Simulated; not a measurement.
MgAl2C2:

```
Al Mg C
1.0
     3.37700    0.00000    0.00000
    -1.68850    2.92457    0.00000
     0.00000    0.00000    5.81700
Al Mg C
2 1 2
Direct
  0.66667 0.33333 0.62270
  0.33333 0.66667 0.37730
  0.00000 0.00000 0.00000
  0.66667 0.33333 0.26540
  0.33333 0.66667 0.73460
```

```yaml
Program: an electronic-structure code
Task: relaxation of cell and atoms
Functional: PBEsol
Potentials_or_basis: built-in PAW
Cutoff: "420 eV (not typed: the program's choice for these potentials)"
k_mesh: 9 × 9 × 5
Occupations: fermi-dirac, width 0.05 eV
Spin: no spin polarisation
```

At the start: volume 11.49 Å³/atom.

Task: Where does the relaxation end?

Result: It ends after 7 steps and the volume is 11.40 Å³/atom (-0.8 %); space group P-3m1 (No. 164, to 0.05 Å).

Step by step:
```csv
step,energy change (eV),largest force (eV/Å),volume (Å³)
1,0.0000,3.0433,57.45
2,-0.3468,1.0920,56.33
3,-0.4453,0.5532,56.68
4,-0.4843,0.1459,56.93
5,-0.4872,0.0277,56.98
6,-0.4873,0.0011,56.98
7,-0.4868,0.0011,56.98
```

Final structure:
```cif
data_structure
_symmetry_space_group_name_H-M 'P 1'
_symmetry_Int_Tables_number 1
_cell_length_a 3.3755
_cell_length_b 3.3755
_cell_length_c 5.7749
_cell_angle_alpha 90.000
_cell_angle_beta 90.000
_cell_angle_gamma 120.000
_cell_volume 56.98
loop_
_atom_site_label
_atom_site_type_symbol
_atom_site_fract_x
_atom_site_fract_y
_atom_site_fract_z
_atom_site_occupancy
Al1 Al 0.66667 0.33333 0.65001 1
Al2 Al 0.33333 0.66667 0.34999 1
Mg1 Mg 0.00000 0.00000 0.00000 1
C1 C 0.66667 0.33333 0.26934 1
C2 C 0.33333 0.66667 0.73066 1
```

Caveat: the plane-wave basis is chosen anew once the cell has moved, so the energies of steps on either side of that aren't comparable; the PAW data sets come from PBE, with cores solved anew for the run's functional, which leaves a small shift of forces and pressure.

Timing: the PBEsol cell relaxation behind this (5 atoms in its input) needed 14 s on 2 threads of Intel Xeon Platinum 8259CL (Skylake/Cascade Lake), with a peak memory of 0.42 GiB. Launch command: `dft run input.yaml --threads 2 --pin off --max-ram 5632MiB --backend cpu --events-out ev --progress --plain --runs-dir out`. The host was shared with other jobs. The program was a development build.
